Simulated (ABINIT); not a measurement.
Runs of ABINIT 10.8.3 (patched build) on LaSb. Symmetry: Fm-3m, No. 225, cubic system. The conventional cell has a = 6.490 Å, b = 6.490 Å, c = 6.490 Å, α = 90.00°, β = 90.00°, γ = 90.00°. La (site symmetry m-3m) is surrounded by 6 Sb at 3.25 Å. Sb (site symmetry m-3m) is surrounded by 6 La at 3.25 Å. 

| task | level | potentials or basis | cell | cutoff (eV) | fine-grid cutoff | gap on the mesh (eV) | pressure (GPa) |
| --- | --- | --- | --- | --- | --- | --- | --- |
| single point | PBEsol | PseudoDojo NC SR PBEsol v0.4.1 standard | as given | 1497 | - | none | (a) |
| single point | PBEsol | PseudoDojo NC SR PBEsol v0.4.1 standard | atoms moved at random, drawn with an rms of 0.05 Å | 1497 | - | none | -0.9 |
| single point | r2SCAN | JTH PAW PBE v2.0 | as given | 653 | 1251.72 eV | none | 2.0 |
| single point | r2SCAN | SG15 NC PBE v1.2 | as given | 980 | - | none | 0.9 |

Alike in all rows: no spin polarisation; k mesh 7 × 7 × 7; smearing fermi-dirac 0.05 eV.

Q: Fill in the values left out.

A: (a) -1.0.

Caveats: the PAW data sets were made with another functional, which shifts forces and pressure a little (some runs); the potentials were made for another functional, which shifts forces and pressure (some runs).

A k mesh can miss the band edges, and the runs leave out spin-orbit coupling on La, Sb.

A gap of «none» marks a metal or a gap under the smearing width.

Wall times with 2 atoms in the input: r2SCAN single point (2 runs), 33 to 75 s each on 4 MPI ranks of Intel Xeon 6975P-C (Granite Rapids); PBEsol single point (2 runs), 85 s to 9.6 min each on 4 MPI ranks of AMD EPYC 9R45 (Zen 5). Launch command: `mpirun --bind-to none -np 4 abinit run.abi > log 2>&1`. The times give a sense of scale, and aren't a controlled comparison. The hosts were shared with other jobs, which can slow a run.
